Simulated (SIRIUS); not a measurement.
Crystal: Li2S.

```xyz
3
Lattice="0.0000 2.8445 2.8445 2.8445 0.0000 2.8445 2.8445 2.8445 0.0000" Properties=species:S:1:pos:R:3 pbc="T T T"
S     0.0000    0.0000    0.0000
Li    4.2668    4.2668    4.2668
Li    1.4223    1.4223    1.4223
```

```yaml
Program: SIRIUS 7.12.0
Task: single point
Functional: PBEsol
Potentials_or_basis: PseudoDojo 0.4.1 PBEsol standard (scalar relativistic)
Cutoff: 1030 eV
Density_cutoff: 4119 eV
k_mesh: 8 × 8 × 8
Occupations: fermi-dirac, width 0.05 eV
Spin: no spin polarisation
```

On this cell: pressure -0.7 GPa; largest force zero by symmetry; band gap on the k mesh 3.22 eV.

The same run follows on a disturbed copy (atoms moved at random, drawn with an rms of 0.05 Å):

```
CELL_PARAMETERS angstrom
0.00000 2.84450 2.84450
2.84450 0.00000 2.84450
2.84450 2.84450 0.00000
ATOMIC_POSITIONS crystal
S 0.00031 0.99598 0.01572
Li 0.73735 0.74867 0.74925
Li 0.24848 0.25826 0.24479
```

Question: What changes?

Answer: The energy moves by +5.0 meV/atom; pressure -0.6 GPa; largest force 0.284 eV/Å; band gap on the k mesh 3.17 eV.

Forces on the atoms (eV/Å):
```
S   -0.094 -0.268  0.012
Li   0.072  0.167  0.086
Li   0.022  0.101 -0.098
```

Stress tensor (GPa, compression positive):
```
-0.59 -0.13 -0.08
-0.13 -0.67 -0.06
-0.08 -0.06 -0.54
```

A k mesh can miss the band edges.

Time and hardware: of two timed runs behind this (PBEsol single point; inputs of 3 atoms), the shorter needed 31 s of wall time and the longer 4.1 min, on one thread of Intel Xeon Platinum 8259CL (Skylake/Cascade Lake). The hosts were shared, so the times are rough.
